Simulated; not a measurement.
# TaSeS (P3m1): notebook

Runs on TaSeS. Level: LDA+U. Tasks: relaxation of cell and atoms.

Program: an electronic-structure code. These are calculated values, not measurements. Logs are shortened: lines on timing, memory, paths and dates and some standing lists are left out, and cuts for length are marked.

## (1) Starting point

The structure is trigonal, space group P3m1 (No. 156). The conventional cell has a = 3.433 Å, b = 3.433 Å, c = 6.400 Å, α = 90.00°, β = 90.00°, γ = 120.00°. Ta (site symmetry 3m) is surrounded by 3 S at 2.49 Å and 3 Se at 2.62 Å. Se (site symmetry 3m) has 3 Ta at 2.62 Å as nearest neighbours. Around S (site symmetry 3m) lie 3 Ta at 2.49 Å.

The cell comes from a database or a generator and needn't be the stable form of this composition.

## (2) Relaxation of cell and atoms, LDA+U

The input, input.yaml:

```yaml
crystal:
  lattice:
    - [3.4333277683, 0.0, 0.0]
    - [-1.7166638842, 2.9733490669, 0.0]
    - [0.0, 0.0, 6.39995]
  atoms:
    - { symbol: Ta, position: [0.0, 0.0, 0.010597] }
    - { symbol: Se, position: [0.6666666667, 0.3333333333, 0.743908] }
    - { symbol: S, position: [0.3333333333, 0.6666666667, 0.245495] }
hamiltonian:
  xc: lda
  pseudopotentials: { kind: paw }
  hubbard: { sites: [{ species: Ta, l: d, u_eff: 2.0 }] }
kpoints:
  mp_grid: { grid: [9, 9, 4] }
scf:
  occupations: { method: fermi_dirac, width: 0.05 }
output:
  forces: true
  stress: true
  eigenvalues: true
  write_density: true
  write_potential: true
  elf: true
  volumetric_format: npy
relax:
  f_tol: 0.01
  max_steps: 40
  cell: { stress_tol: 0.05 }
```

Potentials or basis: built-in PAW.

The run is started by

```
> dft run input.yaml --threads 2 --pin off --max-ram 5632MiB --backend cpu --events-out ev --progress --plain --runs-dir out
```

What it wrote:

```text
Warning: RAYON_NUM_THREADS=2 ignored (pool sized by the plan → 2); use --threads N
Ta: projections on atomic orbitals take those of the free atom [Kr 4d10 4f14] 5s2 5p6 5d3 6s2, of charge +0.00 (hamiltonian.pseudopotentials.projection_atoms); the dataset's partial waves leave at most 6.0e-5 of an orbital's norm unspanned inside its sphere
Se: projections on atomic orbitals take those of the free atom [Ar] 3d10 4s2 4p4, of charge +0.00 (hamiltonian.pseudopotentials.projection_atoms); the dataset's partial waves leave at most 2.3e-6 of an orbital's norm unspanned inside its sphere
S: projections on atomic orbitals take those of the free atom [Ne] 3s2 3p4, of charge +0.00 (hamiltonian.pseudopotentials.projection_atoms); the dataset's partial waves leave at most 1.6e-7 of an orbital's norm unspanned inside its sphere
Engine: dft, aarch64-unknown-linux-gnu
Pseudopotentials: kind: paw
Pseudopotential: Ta, paw, valence charge 13, recommended cutoff 420 eV (normal), Ta.paw
Pseudopotential: Se, paw, valence charge 16, recommended cutoff 420 eV (normal), Se.paw
Pseudopotential: S, paw, valence charge 6, recommended cutoff 420 eV (normal), S.paw
Functional definition: SPW92
  exchange = slater_x
  correlation = pw_c
Crystal: 3 atoms, lattice volume = 65.334 Å³
Basis set: ecut = 420 eV, 1305 PW (Γ)
Bands: 22, of which v1, the nominal top of the filled ones, is band 18 counted from 1 (17 counted from 0)
Symmetry: 6 space group operations
Space group: P3m1 (ITA 156), of the structure as read, at distance tolerance 4.0e-5 Å
k-points: 43 of 324 (time reversal used)
Non-local potential: Ta, projectors of the file, l = 0: 3, l = 1: 2, l = 2: 2, l = 3: 1
Non-local potential: Se, projectors of the file, l = 0: 2, l = 1: 2, l = 2: 3, l = 3: 1
Non-local potential: S, projectors of the file, l = 0: 2, l = 1: 2, l = 2: 2
PAW form: soft (Blöchl's): semilocal exchange-correlation on the pseudo side does not see the compensation charge
PAW frozen core: Ta, regenerated for the run's functional, and the local potential with it (the file was generated under x = pbe(κ = 0.804, μ = 0.2195149727645171), c = pbe(β = 0.06672455060314922))
PAW frozen core: Se, regenerated for the run's functional, and the local potential with it (the file was generated under x = pbe(κ = 0.804, μ = 0.2195149727645171), c = pbe(β = 0.06672455060314922))
PAW frozen core: S, regenerated for the run's functional, and the local potential with it (the file was generated under x = pbe(κ = 0.804, μ = 0.2195149727645171), c = pbe(β = 0.06672455060314922))
PAW one-centre angular grid: Ta, 590 points (default); XC on 64 Gauss nodes
PAW one-centre angular grid: Se, 590 points (default); XC on 64 Gauss nodes
PAW one-centre angular grid: S, 110 points (default); XC on 64 Gauss nodes
Initial density: superposition of atomic densities (chi_scale 0.1, normalization cell, long waves of neutral atoms under a Hubbard term (reshape's long-wave potential 0.12 eV rms, cloud 2.90 Å wide))
Initial wavefunctions: pseudopotential atomic-orbital guess
Functional: x = slater, c = lda
SCF iter   1: F=—  HF=-15938.107250 eV  |F-HF|=—  |Δ(HF+E_count)|=         —  Δρ=7.08e-2  dr2=1.50e1  ethr=3.10e-3  ⟨swp⟩=6.1  Hψ=4642  notcnv=0
preconditioner: auto → LDOS  [metal: Δε(μ)=0.050 eV  Ē_g=7.914 eV  σ=0.050 eV  W_gap=0.23  n_scr=22 (ndim 8)  ℏωp=18.9 eV  f_vac=0.020  D(μ)=2.46/eV (n_scr^D=22)  β→1.0]
SCF iter   2: F=—  HF=-15935.992350 eV  |F-HF|=—  |Δ(HF+E_count)|=    2.11e0  Δρ=2.56e-2  dr2=7.67e-1  ethr=3.10e-3  ⟨swp⟩=3.1  Hψ=2359  notcnv=0
SCF iter   3: F=—  HF=-15935.885703 eV  |F-HF|=—  |Δ(HF+E_count)|=   1.07e-1  Δρ=1.19e-2  dr2=1.12e-1  ethr=2.19e-3  ⟨swp⟩=2.2  Hψ=1946  notcnv=0
SCF iter   4: F=—  HF=-15935.816337 eV  |F-HF|=—  |Δ(HF+E_count)|=   6.94e-2  Δρ=4.90e-3  dr2=1.67e-2  ethr=3.19e-4  ⟨swp⟩=2.4  Hψ=1971  notcnv=0
SCF iter   5: F=—  HF=-15935.802757 eV  |F-HF|=—  |Δ(HF+E_count)|=   1.36e-2  Δρ=2.05e-3  dr2=2.20e-3  ethr=4.78e-5  ⟨swp⟩=2.0  Hψ=1960  notcnv=0
SCF iter   6: F=—  HF=-15935.801381 eV  |F-HF|=—  |Δ(HF+E_count)|=   1.38e-3  Δρ=8.57e-4  dr2=4.39e-4  ethr=6.29e-6  ⟨swp⟩=2.0  Hψ=1662  notcnv=0
SCF iter   7: F=—  HF=-15935.801230 eV  |F-HF|=—  |Δ(HF+E_count)|=   1.51e-4  Δρ=3.01e-4  dr2=6.19e-5  ethr=1.25e-6  ⟨swp⟩=2.2  Hψ=1603  notcnv=0
SCF iter   8: F=—  HF=-15935.801208 eV  |F-HF|=—  |Δ(HF+E_count)|=   2.20e-5  Δρ=1.06e-4  dr2=8.09e-6  ethr=1.77e-7  ⟨swp⟩=2.3  Hψ=1382  notcnv=0
SCF iter   9: F=—  HF=-15935.801206 eV  |F-HF|=—  |Δ(HF+E_count)|=   2.02e-6  Δρ=4.61e-5  dr2=1.17e-6  ethr=2.31e-8  ⟨swp⟩=2.3  Hψ=1344  notcnv=0
SCF iter  10: F=-15935.801205 eV  HF=-15935.801205 eV  |F-HF|=3.03e-8  |Δ(HF+E_count)|=   3.45e-7  Δρ=1.13e-5  dr2=5.72e-8  ethr=2.86e-10  ⟨swp⟩=7.5  Hψ=6634  notcnv=0
SCF 1 converged in 10 iterations: F = -15935.801205 eV  dr2 = 5.72e-8
[... 65 lines left out ...]
SCF iter   3: F=—  HF=-15935.901975 eV  |F-HF|=—  |Δ(HF+E_count)|=   7.97e-6  Δρ=4.90e-5  dr2=6.62e-6  ethr=1.34e-7  ⟨swp⟩=2.7  Hψ=1541  notcnv=0
SCF iter   4: F=—  HF=-15935.901972 eV  |F-HF|=—  |Δ(HF+E_count)|=   2.24e-6  Δρ=2.91e-5  dr2=9.81e-7  ethr=1.89e-8  ⟨swp⟩=2.0  Hψ=1645  notcnv=0
SCF iter   5: F=—  HF=-15935.901972 eV  |F-HF|=—  |Δ(HF+E_count)|=   3.03e-7  Δρ=1.14e-5  dr2=1.34e-7  ethr=2.80e-9  ⟨swp⟩=2.0  Hψ=1647  notcnv=0
SCF iter   6: F=-15935.901972 eV  HF=-15935.901972 eV  |F-HF|=4.90e-9  |Δ(HF+E_count)|=   1.55e-8  Δρ=3.53e-6  dr2=1.24e-8  ethr=5.46e-11  ⟨swp⟩=6.6  Hψ=6340  notcnv=0
SCF 6 converged in 6 iterations: F = -15935.901972 eV  dr2 = 1.24e-8
relax step   6: F+E_penalty+E_count = -15935.90197213 eV  Δ(F+E_penalty+E_count) = -5.292e-5 eV  max|allowed force component| = 1.083e-3 eV/Å  Δτ_max = 0.0027 Å  P = -0.003 GPa  Ω = 58.029 Å³  energy of the carried Pulay correction = +1.366e-3 eV  (6 SCF iters, dr2 threshold 1.91e-8 eV, accepted)
Initial wavefunctions: pseudopotential atomic-orbital guess (no wavefunctions were taken with the density)
iter 1 solved again at ethr=6.87e-8 eV; its pass at ethr=3.10e-3 eV (dr2=2.40e-5 eV) is discarded
SCF iter   1: F=—  HF=-15935.900959 eV  |F-HF|=—  |Δ(HF+E_count)|=         —  Δρ=9.40e-5  dr2=5.54e-7  ethr=6.87e-8  ⟨swp⟩=3.0  Hψ=6856  notcnv=0
preconditioner: auto → Kerker (q_TF=auto, 2.508 Å⁻¹)  [metal: Δε(μ)=0.056 eV  Ē_g=8.720 eV  σ=0.050 eV  W_gap=0.26  n_scr=22 (ndim 8)  ℏωp=20.1 eV  f_vac=0.009  D(μ)=1.57/eV (n_scr^D=10)]
SCF iter   2: F=—  HF=-15935.900960 eV  |F-HF|=—  |Δ(HF+E_count)|=   1.03e-6  Δρ=5.16e-5  dr2=2.93e-7  ethr=1.58e-9  ⟨swp⟩=2.0  Hψ=1638  notcnv=0
SCF iter   3: F=—  HF=-15935.900960 eV  |F-HF|=—  |Δ(HF+E_count)|=   1.28e-7  Δρ=1.82e-5  dr2=3.74e-8  ethr=8.37e-10  ⟨swp⟩=1.4  Hψ=1034  notcnv=0
SCF iter   4: F=—  HF=-15935.900960 eV  |F-HF|=—  |Δ(HF+E_count)|=   6.10e-9  Δρ=2.35e-6  dr2=1.60e-9  ethr=1.07e-10  ⟨swp⟩=2.8  Hψ=1637  notcnv=0
SCF iter   5: F=—  HF=-15935.900960 eV  |F-HF|=—  |Δ(HF+E_count)|=  7.60e-10  Δρ=4.89e-7  dr2=1.29e-10  ethr=4.58e-12  ⟨swp⟩=2.7  Hψ=1682  notcnv=0
SCF iter   6: F=-15935.900960 eV  HF=-15935.900960 eV  |F-HF|=3.64e-12  |Δ(HF+E_count)|=  1.27e-11  Δρ=1.14e-7  dr2=1.41e-11  ethr=1.00e-12  ⟨swp⟩=6.0  Hψ=4352  notcnv=0
SCF 7 converged in 6 iterations: F = -15935.900960 eV  dr2 = 1.41e-11
relax step   7: F+E_penalty+E_count = -15935.90096034 eV  Δ(F+E_penalty+E_count) = +1.012e-3 eV  max|allowed force component| = 8.580e-4 eV/Å  Δτ_max = 0.0000 Å  P = -0.014 GPa  Ω = 58.029 Å³  stress off target by 2.66e-2 GPa  SCF on the basis re-selected at this cell (its energy is not comparable with the rows above)  (6 SCF iters)
basis re-selected at this cell: Δ(F+E_penalty+E_count) = +1.012e-3 eV, ΔP = -0.010 GPa vs the last step (what re-selecting the basis moved, of the pressure what is left beyond the Pulay correction that the steps carried, after the strain that the cell walked since its last selection, with what the two solves' SCF thresholds leave and, on support functions, any second-order correction that the steps lacked; it is no measure of the basis error at this ecutwfc). The dense FFT grid was sized anew with the basis: this SCF ran on 24×24×40 points, the steps before it on 24×24×45, so part of this shift can come from that change (see relax.cell in the input reference). This SCF's stress stands 2.66e-2 GPa from its target on what of the cell is left free (relax.cell.stress_tol is 5.00e-2 GPa) and its largest allowed force component is 8.58e-4 eV/Å (relax.f_tol is 1.00e-2 eV/Å): within both
SCF converged after 6 iterations
Free energy (F): -15935.900960 eV
Harris-Foulkes:  -15935.900960 eV  (|F-HF|=3.64e-12)
Internal energy: -15935.888346 eV  (E = F + TS)
E sigma→0 (E₀):  -15935.894653 eV
Entropy (-TS):   -0.012614 eV (-4.205 meV/atom)
Fermi energy:    11.993240 eV
--- Per-component energies (eV) ---
  E_band       = -511.391026
  E_kinetic    = 595.186082
  E_local      = -3590.420963  (includes V_loc(G=0)·N_el)
  E_nonlocal   = -539.640205
  E_hartree    = 1662.607944
  E_xc         = -418.418734
  E_vxc        = -392.525708  (∫ρ·V_xc dr)
  E_hubbard    = 2.381892  (on-site DFT+U / exact-exchange correction)
  E_vhub       = 0.825543  (the Hubbard potential's part of the band-sum identity)
  E_paw        = -10544.590612  (= ΣΔE_a)
  E_vpaw       = 89.968847  (= ΣTr[D̂ρ^β])
  E_aug_tail   = -0.000470  (compensation charges beyond the density's cutoff)
  E_ewald      = -3105.622743
  E_core_change = 2.629463  (= ΣΔE_core)
  E_smearing   = -0.012614  (= −TS)
  E_closure    = -0.000000  (closes the sum)
  Σ components = -15935.900960   (vs F -15935.900960, Δ=0.00e0)
--- Forces (eV/Å), atoms counted from 1 ---
  atom   1  Ta    -0.00000000    -0.00000000    -0.00082477
  atom   2  Se     0.00000000    -0.00000000     0.00085681
  atom   3  S      0.00000000     0.00000000    -0.00003560
  max |Σ_I F_I| component: 3.55e-6 eV/Å
--- Stress (GPa, compression-positive) ---
       -0.006997       0.000000       0.000000
        0.000000      -0.006997      -0.000000
        0.000000      -0.000000      -0.026623
  P = ⅓ Tr σ = -0.0135 GPa (-0.135 kbar)
--- Band table (eV; the first three rows and the last of 43) ---
  k-point 0: bands = ["-56.8427", "-35.9980", "-35.9980", "-35.9891", "-35.9891", "-35.9866", "-23.3106", "-23.2915", "-23.2915", "-3.2159", "-1.2432", "4.8043", "8.4096", "8.4096", "10.9458", "11.8809", "11.8812", "11.8812", "12.2313", "12.2313", "15.7601", "15.7601"]
  k-point 1: bands = ["-56.8426", "-35.9980", "-35.9980", "-35.9891", "-35.9891", "-35.9866", "-23.3107", "-23.2915", "-23.2915", "-3.0443", "-1.5693", "5.4370", "8.4343", "8.4343", "9.4470", "11.7546", "11.7546", "12.2102", "12.2102", "12.6872", "16.0469", "16.0469"]
  k-point 2: bands = ["-56.8424", "-35.9980", "-35.9980", "-35.9891", "-35.9891", "-35.9866", "-23.3108", "-23.2915", "-23.2915", "-2.7692", "-1.9840", "6.4617", "8.0403", "8.4599", "8.4599", "11.6356", "11.6356", "12.1903", "12.1903", "12.9918", "16.3492", "16.3492"]
  k-point 42: bands = ["-56.8292", "-35.9977", "-35.9975", "-35.9886", "-35.9884", "-35.9849", "-23.4868", "-23.4832", "-23.2457", "-0.9440", "-0.8869", "6.5182", "6.6186", "6.7100", "7.9421", "8.5721", "8.5799", "13.0823", "13.1481", "13.5154", "16.9890", "17.2909"]
Occupation matrices written to <dir>
--- Relaxed structure (6 steps of the walk, 6 accepted, 1 SCFs on fresh bases) ---
  F+E_penalty+E_count = -15935.90096034 eV   max|allowed force component| = 8.580e-4 eV/Å   (the final SCF, on the basis selected at the relaxed cell)
  cell:  # Å, volume = 58.0288 Å³
    - [3.360662482379636, 2.8256659232442545e-11, 1.7512113378783424e-33]
    - [-1.6803312412142886, 2.9104190832719095, -5.80453456358004e-33]
    - [3.264373738382322e-33, -1.0609214649742546e-32, 5.932845674021267]
  atoms:
    - { symbol: Ta, position: [8.41256483807402e-34, 8.348531067995216e-34, 0.010618116600706598] }
    - { symbol: Se, position: [0.6666666666666667, 0.33333333333333337, 0.7263758859175081] }
    - { symbol: S, position: [0.3333333333333333, 0.6666666666666666, 0.2630059974817851] }
```

Run time: 32 s. Hardware: 2 threads of Arm Neoverse V2, shared host; peak memory 0.45 GiB.

What came out:

- Free energy: -15935.9010 eV
- Relaxed volume: 19.34 Å³/atom
- Relaxed cell: a = 3.361 Å, b = 3.361 Å, c = 5.933 Å, α = 90.00°, β = 90.00°, γ = 120.00°
- Space group after relaxing (to 0.05 Å): P3m1 (No. 156)
- Energy gained by relaxing: 33.3 meV/atom
- Ionic steps: 7
- Pressure after relaxing: 0.0 GPa
- Band gap on the k mesh: none (metal or under the smearing width)

Step by step:
```csv
step,energy change (eV),largest force (eV/Å),volume (Å³)
1,0.0000,0.5949,65.33
2,-0.0289,0.9691,56.80
3,-0.0968,0.0301,59.07
4,-0.1005,0.0269,57.68
5,-0.1007,0.0175,58.12
6,-0.1008,0.0010,58.03
7,-0.0998,0.0009,58.03
```

Final structure:
```xyz
3
Lattice="3.3607 0.0000 0.0000 -1.6803 2.9104 0.0000 0.0000 0.0000 5.9328" Properties=species:S:1:pos:R:3 pbc="T T T"
Ta    0.0000    0.0000    0.0630
Se    1.6803    0.9701    4.3095
S     0.0000    1.9403    1.5604
```

Levels at points of the mesh, in eV from the Fermi level:
| k point | band 16 | band 17 | band 18 | band 19 | band 20 | band 21 |
| --- | --- | --- | --- | --- | --- | --- |
| (0.00, 0.00, 0.00) | -0.11 | -0.11 | -0.11 | 0.24 | 0.24 | 3.77 |
| (0.00, 0.00, -0.50) | -0.36 | -0.36 | 0.20 | 0.20 | 1.00 | 4.36 |

Eigenvalues of the final occupation matrices:
```
  site  spin  trace               eigenvalues
site 1     1   1.97  0.37 0.37 0.39 0.42 0.42
```

Caveat: the plane-wave basis is chosen anew once the cell has moved, so the energies of steps on either side of that aren't comparable; U without spin polarisation on a metal has little footing; the PAW data sets come from PBE, with cores solved anew for the run's functional, which leaves a small shift of forces and pressure. Spin-orbit coupling is left out, which matters for the levels of Ta.

(Part 1 of 2 ends here.)
